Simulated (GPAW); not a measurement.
Runs of GPAW 26.7.0 on CdSe (Cadmoselite). The structure is hexagonal, space group P6_3mc (No. 186). The conventional cell has a = 4.300 Å, b = 4.300 Å, c = 7.020 Å, α = 90.00°, β = 90.00°, γ = 120.00°. Cd (site symmetry 3m) has 4 Se at 2.61 to 2.70 Å as nearest neighbours. Around Se (site symmetry 3m) lie 4 Cd at 2.61 to 2.70 Å. 

```csv
task,level,potentials or basis,cell,k mesh,optimizer,fmax,max steps,convergence,gap on the mesh (eV),pressure (GPa),relaxed volume (Å³/atom),largest force (eV/Å)
relaxation of cell and atoms,PBEsol+D3,"PAW data sets generated in the run's folder for this functional, pw",relaxed,5 × 5 × 3,BFGS,0.02 eV/Å,60,density=1e-05 forces=0.0001,0.62,0.0,27.12,-
relaxation of cell and atoms,PBEsol+D4,"PAW data sets generated in the run's folder for this functional, pw",relaxed,5 × 5 × 3,BFGS,0.02 eV/Å,60,density=1e-05 forces=0.0001,(c),0.0,27.48,0.02
relaxation of cell and atoms,PBEsol+D3(BJ)+ATM,"PAW data sets generated in the run's folder for this functional, pw",relaxed,5 × 5 × 3,BFGS,0.02 eV/Å,60,density=1e-05 forces=0.0001,0.60,0.0,(b),0.02
relaxation of cell and atoms,PBEsol,"PAW data sets generated in the run's folder for this functional, pw",relaxed,5 × 5 × 3,BFGS,0.02 eV/Å,60,density=1e-05 forces=0.0001,0.54,0.1,(a),0.01
```

Alike in all rows: no spin polarisation; cutoff (eV) 600; smearing fermi-dirac 0.05 eV.

Problem. Fill in the values left out.

Solution. (a) 28.01; (b) 27.27; (c) 0.59.

Caveats: the real-space grid changes only in steps as the cell moves.

A k mesh can miss the band edges, and the runs leave out spin-orbit coupling on Cd, Se.

Runs at the PBE level aren't shown here.

Timing: 4 timed runs behind this (inputs of 4 atoms) needed 93 s to 2.1 min of wall time each, on one thread of Intel Xeon 6975P-C (Granite Rapids). For example: PBEsol+D3 cell relaxation, 93 s; PBEsol+D4 cell relaxation, 1.9 min; PBEsol cell relaxation, 2.1 min. The times give a sense of scale, and aren't a controlled comparison. The hosts were shared, so the times are rough.
